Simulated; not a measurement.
This ZrH structure is the end of a relaxation. The cell was found from a structure generator's guess, not taken from experiment.

All numbers below come from DFT PBE, scalar-relativistic, plane waves, PAW. Cutoff 420 eV, Γ-centred mesh, Gaussian smearing, no spin polarisation.

```
CELL_PARAMETERS angstrom
0.00000 2.29794 2.29794
2.29794 0.00000 2.29794
2.29794 2.29794 0.00000
ATOMIC_POSITIONS crystal
Zr 0.50000 0.50000 0.50000
H 0.00000 0.00000 0.00000
```

Energies over the elements count from the elements' standard structures at the same level (H₂ as a molecule), with no fitted energy shifts.

Task: What space group does it have?

Result: Fm-3m (No. 225), the rock salt type. Conventional cell: a = 4.596 Å. Zr is surrounded by 6 H at 2.30 Å; around H lie 6 Zr at 2.30 Å.

Task: How far does it lie from the elements in energy?

Result: −0.32 eV/atom.

Task: Is it a metal?

Result: Yes, bands cross the Fermi level on the 20×20×20 mesh.

Task: From what recipe could a structure generator have reached it?

Result: One such recipe: species swapped into a database cell of WN (Fm-3m, No. 225). Other recipes can lead to the same cell.

The last run used a 20×20×20 mesh for its 2-atom cell and Gaussian smearing of 0.10 eV. With hydrogen, zero-point motion can shift formation energies by some tens of meV/atom. Symmetry constrained the relaxation, so the result can be a saddle point. Another cell of ZrH relaxed alike, in P4_2/mmc (a cell as deposited in COD), lies 112 meV/atom lower, so this cell isn't the stable form at this level.

Wall-clock times, where recorded: PBE single point (2 runs, 2 atoms), 0.73 to 2.1 s each; PBE cell relaxation (3 runs, 2 to 4 atoms), 3.8 to 49 s each. They ran on one thread of Arm Neoverse V1. Launch command: `dft run input.yaml --threads 1 --pin off --max-ram 2560MiB --backend cpu --events-out ev --progress --plain --runs-dir out`. Each time covers all that its run computed. The hosts were shared with other jobs. The program was a development build.
